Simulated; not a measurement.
Pressure against volume: LaAs

```
La As
1.0
     0.00000    3.06250    3.06250
     3.06250    0.00000    3.06250
     3.06250    3.06250    0.00000
La As
1 1
Direct
  0.00000 0.00000 0.00000
  0.50000 0.50000 0.50000
```

The cell is COD entry 9008656, as deposited and not checked against the literature; nothing was relaxed.

No spin–orbit coupling, which matters for the heavy atoms here.

Levels of theory: DFT, PBE, all-electron LAPW, scalar-relativistic; DFT, PBE, PAW with the program's default frozen-core files, scalar-relativistic.

For LAPW: a Γ-centred 12×12×12 k mesh, Fermi–Dirac smearing of 0.05 eV, basis error target 1 meV/atom, no spin polarisation. PAW takes a cutoff of 420 eV at this cell. The runs share mesh, smearing and spin set-up. Plane-wave (PAW) pressures include the program's estimate of the Pulay term.

The cell above is scaled evenly, with fractional coordinates and shape held.

| V/V(cell) | V (Å³/atom) | P, LAPW (GPa) | P, PAW (GPa) | free energy over the lowest listed, PAW (meV/atom) |
| --- | --- | --- | --- | --- |
| 0.9405 | 27.014 | 7.54 | 7.51 | 57.1 |
| 0.9800 | 28.148 | ? | ? | ? |
| 1.0000 | 28.723 | 2.38 | 2.35 | 5.8 |
| 1.0200 | 29.297 | 0.96 | 0.93 | 0.0 |
| 1.0600 | 30.446 | -1.50 | -1.52 | 2.4 |

(1) Fill in the row V/V(cell) = 0.9800.

(2) What do Birch–Murnaghan fits to the pressures give?

Results:

(1) P, LAPW (GPa) = 3.95, P, PAW (GPa) = 3.92, free energy over the lowest listed, PAW (meV/atom) = 17.0.

(2) LAPW: V0 = 29.72 Å³/atom, B0 = 65 GPa, B0′ = 4.1; PAW: V0 = 29.71 Å³/atom, B0 = 65 GPa, B0′ = 4.1.

Run times: 10 timed runs behind this (inputs of 2 atoms) took 3.4 to 10 s of wall time each (median 8.5 s), on one thread (processor not recorded). The program was a development build.
